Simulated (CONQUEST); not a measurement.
## Nb2N under changes of volume

One of the cells (13.977 Å³/atom); the others are scaled copies at fixed shape and fractional positions:

```
Nb N
1.0
     3.15742    0.00000    0.00000
     0.00000    4.85669    0.00000
     0.00000    0.00000    5.46881
Nb N
4 2
Direct
  0.00000 0.74758 0.66667
  0.50000 0.74758 0.16667
  0.00000 0.25242 0.33333
  0.50000 0.25242 0.83333
  0.00000 0.50000 0.00000
  0.50000 0.50000 0.50000
```

The cell comes from a database or a generator and needn't be the stable form of this composition.

- Program: CONQUEST 1.3
- Functional: PBE
- Potentials or basis: PseudoDojo NC PBE, DZP, grid of 36 × 60 × 60 points
- k mesh: 8 × 6 × 5
- Occupations: fermi-dirac, width 0.05 eV
- Spin: no spin polarisation

```csv
volume (Å³/atom),energy over the lowest point (meV/atom),pressure (GPa),largest force (eV/Å)
13.138,39.16,16.9,0.701
13.418,15.61,10.3,0.489
13.697,2.98,4.3,0.287
13.977,0.00,-0.6,0.128
14.257,?,?,?
14.536,19.17,-9.8,0.188
14.816,39.64,-13.7,0.325
```

Question: What does the run at 14.257 Å³/atom give?

Answer: Energy over the lowest point 5.58 meV/atom; pressure -5.5 GPa; largest force 0.049 eV/Å.

Worked out: A Birch-Murnaghan fit of order 3 (a polynomial in V^(-2/3)) to the other rows has its minimum at 13.93 Å³/atom with B0 = V·E''(V) = 252 GPa and B' = 4.5 at fixed shape and positions, which overstates the stiffness. It gives 5.72 meV/atom at 14.257 Å³/atom, against the run's 5.58, and -dE/dV = -5.6 GPa, against -5.5.

Energies are extrapolated to zero smearing.

Caveats: the basis of atomic orbitals isn't converged, which shifts pressures, moduli and gaps.

Time and hardware: 7 timed runs behind this (PBE equation of state) took 5.6 to 6.9 min of wall time each (median 6 min), on one thread of Intel Xeon Platinum 8259CL (Skylake/Cascade Lake). Launch command: `OMP_NUM_THREADS=1 Conquest`. The hosts were shared, so the times are rough.
